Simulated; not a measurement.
Runs of the program on NiO2. It takes space group R-3m (No. 166, trigonal). The conventional cell has a = 2.804 Å, b = 2.804 Å, c = 20.923 Å, α = 90.00°, β = 90.00°, γ = 120.00°. Ni (site symmetry -3m) is surrounded by 6 O at 1.88 Å. O (site symmetry 3m) is surrounded by 3 Ni at 1.88 Å. The cell comes from a database or a generator and needn't be the stable form of this composition.

| task | level | potentials or basis | spin | U | cell | cutoff (eV) | smearing | hubbard projectors | double counting | points for each segment of the path | gap on the mesh (eV) | pressure (GPa) | moment (μB) | V0 of scaled cells (Å³/atom) | B0 (GPa) | largest force (eV/Å) |
| --- | --- | --- | --- | --- | --- | --- | --- | --- | --- | --- | --- | --- | --- | --- | --- | --- |
| equation of state | PBEsol | built-in PAW | collinear, ferromagnetic start | - | as given | 420 | fermi-dirac 0.05 eV | - | - | - | - | - | - | 15.36 | 135 | - |
| ladder of functionals | PBEsol+D3(BJ)+U | JTH PAW | collinear, ferromagnetic start | Ni d U = 3.5 eV | as given | 2400 | tetrahedron | atomic | amf | - | 1.72 | -3.5 | 0.00 | - | - | 0.38 |
| electric field gradients | LDA+U | built-in PAW | collinear, random start | Ni d U = 3 eV | as given | 420 | gaussian 0.02 eV | ortho-atomic | amf | - | 1.72 | -7.8 | 0.00 | - | - | 0.92 |
| equation of state | r2SCAN | built-in PAW | collinear, ferromagnetic start | - | as given | 500 | fermi-dirac 0.05 eV | - | - | - | - | - | - | 15.31 | 140 | - |
| single point | r2SCAN+U | built-in PAW earlier set | collinear, ferromagnetic start | Ni d U = 5 eV | as given | 1080 | gaussian 0.02 eV | atomic | fll (the default) | - | (b) | (a) | 0.00 | - | - | 0.28 |
| single point | PBEsol | built-in PAW | collinear, ferromagnetic start | - | another cell of the same crystal, with 3 atoms | 420 | gaussian 0.1 eV | - | - | - | 1.25 | -3.8 | 0.00 | - | - | 0.50 |
| band structure | r2SCAN | built-in PAW | collinear, ferromagnetic start | - | as given | 500 | fermi-dirac 0.05 eV | - | - | 14 | 1.77 | -4.3 | 0.00 | - | - | 0.47 |
| band structure | LDA | built-in PAW | collinear, ferromagnetic start | - | as given | 420 | fermi-dirac 0.05 eV | - | - | 14 | 1.19 | -7.9 | 0.00 | - | - | 0.98 |
| single point | LDA | built-in PAW | collinear, ferromagnetic start | - | as given | 420 | gaussian 0.02 eV | - | - | - | 1.19 | -7.9 | 0.00 | - | - | 0.98 |
| single point | revPBE+U | PseudoDojo standard (PBEsol files) | collinear, ferromagnetic start | Ni d U = 5 eV | as given | 1333 | gaussian 0.1 eV | ortho-atomic (the default) | amf | - | 1.98 | 2.3 | 0.00 | - | - | 0.14 |
| ladder of functionals | PBEsol+U | built-in PAW | collinear, random start | Ni d U = 2 eV | as given | 420 | methfessel-paxton 0.01 eV | all-electron-ortho-atomic | fll (the default) | - | 1.64 | -3.7 | 0.00 | - | - | 0.43 |
| band structure | PBEsol | built-in PAW | collinear, ferromagnetic start | - | as given | 420 | fermi-dirac 0.05 eV | - | - | 14 | 1.25 | -3.8 | 0.00 | - | - | 0.50 |

Alike in all rows: k mesh 11 × 11 × 11.

Task: Fill in the values left out.

Result: (a) -2.8; (b) 1.39.

Caveats: the PAW data sets come from PBE, with cores solved anew for the run's functional, which leaves a small shift of forces and pressure (some runs); the magnetic or orbital state may not be the lowest (some runs); odd divisions of the mesh miss points on the zone boundary, where band edges often lie, so the gap on the mesh can be too wide (some runs); the cell was scaled at fixed shape and fractional positions, which overstates the stiffness of a crystal with free parameters, most of all of layers and chains (some runs); the potentials were made for another functional, which shifts forces and pressure (some runs).

A k mesh can miss the band edges.

Not every run made on this cell is shown here.

Cost: 12 timed runs behind this (inputs of 3 atoms) took 16 s to 6 min of wall time each (median 48 s), on 1 to 2 threads of various Arm Neoverse and Intel Xeon processors. Of these: PBEsol single point, 16 s on one thread; PBEsol band structure, 29 s on one thread; LDA band structure, 31 s on one thread; r2SCAN band structure, 81 s on one thread; PBEsol equation of state, 2.4 min on one thread; r2SCAN equation of state, 6 min on one thread. Each time covers all that its run computed. The hosts were shared with other jobs. The program was a development build.
